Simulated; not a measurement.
**B2Ru: single point, PBE (computed with an electronic-structure code, plane waves, PAW)**

```
B Ru
1.0
     2.86500    0.00000    0.00000
     0.00000    4.64500    0.00000
     0.00000    0.00000    4.04500
B Ru
4 2
Direct
  0.00000 0.80900 0.36100
  0.00000 0.19100 0.36100
  0.50000 0.30900 0.63900
  0.50000 0.69100 0.63900
  0.00000 0.00000 0.84920
  0.50000 0.50000 0.15080
```

Launched as:

```bash
dft run input.yaml --threads 4 --pin off --max-ram 8192MiB --backend cpu --events-out ev --progress --plain --runs-dir out
```

input.yaml:

```yaml
crystal:
  lattice:
    - [2.8650007695, 0.0, 0.0]
    - [0.0, 4.6450012476, 0.0]
    - [0.0, 0.0, 4.0450010865]
  atoms:
    - { symbol: B, position: [0.0, 0.809, 0.361] }
    - { symbol: B, position: [0.0, 0.191, 0.361] }
    - { symbol: B, position: [0.5, 0.309, 0.639] }
    - { symbol: B, position: [0.5, 0.691, 0.639] }
    - { symbol: Ru, position: [0.0, 0.0, 0.8492] }
    - { symbol: Ru, position: [0.5, 0.5, 0.1508] }
basis:
  ecutwfc: 420
  ecutrho_ratio: 4
kpoints:
  mp_grid: { grid: [8, 6, 6] }
hamiltonian:
  xc: pbe
scf:
  occupations: { method: gaussian, width: 0.05 }
output:
  forces: true
  stress: true
  eigenvalues: true
```

Output (shortened):

```
Engine: dft, aarch64-unknown-linux-gnu
Crystal: 6 atoms, lattice volume = 53.831 Å³
Basis set: ecut = 420 eV, 1051 PW (Γ), exchange–correlation on 40×64×60 points (8 copies of the dense FFT grid, shifted against one another)
Bands: 28, of which v1, the nominal top of the filled ones, is band 22 counted from 1 (21 counted from 0)
Symmetry: 8 space group operations
Space group: Pmmn (ITA 59), of the structure as read, at distance tolerance 3.8e-5 Å
k-points: 80 of 288
Initial wavefunctions: pseudopotential atomic-orbital guess
Functional: x = pbe(κ = 0.804, μ = 0.2195149727645171), c = pbe(β = 0.06672455060314922)
SCF iter   1: F=—  HF=-12382.747210 eV  |F-HF|=—  |Δ(HF+E_count)|=         —  Δρ=7.13e-3  dr2=1.07e-2  ethr=1.77e-3  ⟨swp⟩=6.1  Hψ=9424  notcnv=0  defer=1
[…]
SCF iter   4: F=—  HF=-12382.746017 eV  |F-HF|=—  |Δ(HF+E_count)|=   6.85e-5  Δρ=7.71e-5  dr2=3.60e-6  ethr=1.19e-7  ⟨swp⟩=2.2  Hψ=3364  notcnv=0  defer=3
SCF iter   5: F=—  HF=-12382.746017 eV  |F-HF|=—  |Δ(HF+E_count)|=   2.15e-7  Δρ=2.16e-5  dr2=1.85e-7  ethr=8.18e-9  ⟨swp⟩=2.2  Hψ=3116  notcnv=0  defer=3
SCF iter   6: F=-12382.746017 eV  HF=-12382.746017 eV  |F-HF|=7.16e-9  |Δ(HF+E_count)|=   9.48e-9  Δρ=5.72e-6  dr2=1.94e-8  ethr=2.27e-10  ⟨swp⟩=7.7  Hψ=9333  notcnv=0
SCF 1 converged in 6 iterations: F = -12382.746017 eV  dr2 = 1.94e-8
  greatest PAW one-centre occupation: 0.998 electrons in one spin orbital (limit 2), on the Ru atom at site 5 (counted from 0), in its partial waves of l = 0
SCF converged after 6 iterations
Free energy (F): -12382.746017 eV
Harris-Foulkes:  -12382.746017 eV  (|F-HF|=7.16e-9)
Internal energy: -12382.744497 eV  (E = F + TS)
E sigma→0 (E₀):  -12382.745257 eV
Entropy (-TS):   -0.001519 eV (-0.253 meV/atom)
Fermi energy:    17.672982 eV
--- Forces (eV/Å), atoms counted from 1 ---
  atom   1  B      0.00000000    -0.42968293     0.18398531
  atom   2  B      0.00000000     0.42968293     0.18398531
  atom   3  B      0.00000000    -0.42968293    -0.18398531
  atom   4  B     -0.00000000     0.42968293    -0.18398531
  atom   5  Ru     0.00000000     0.00000000    -0.26188080
  atom   6  Ru     0.00000000     0.00000000     0.26188080
--- Stress (GPa, compression-positive) ---
        0.287078       0.000000       0.000000
        0.000000       3.209727       0.000000
        0.000000       0.000000       2.120225
  P = ⅓ Tr σ = 1.8723 GPa (18.723 kbar)
```

In short: gap on the mesh zero (metallic on this mesh); pressure 1.9 GPa; diagonal stress 0.3, 3.2, 2.1 GPa.

Time: 1.6 s on 4 threads of Arm Neoverse V1, on a shared host, peak memory 0.39 GiB.
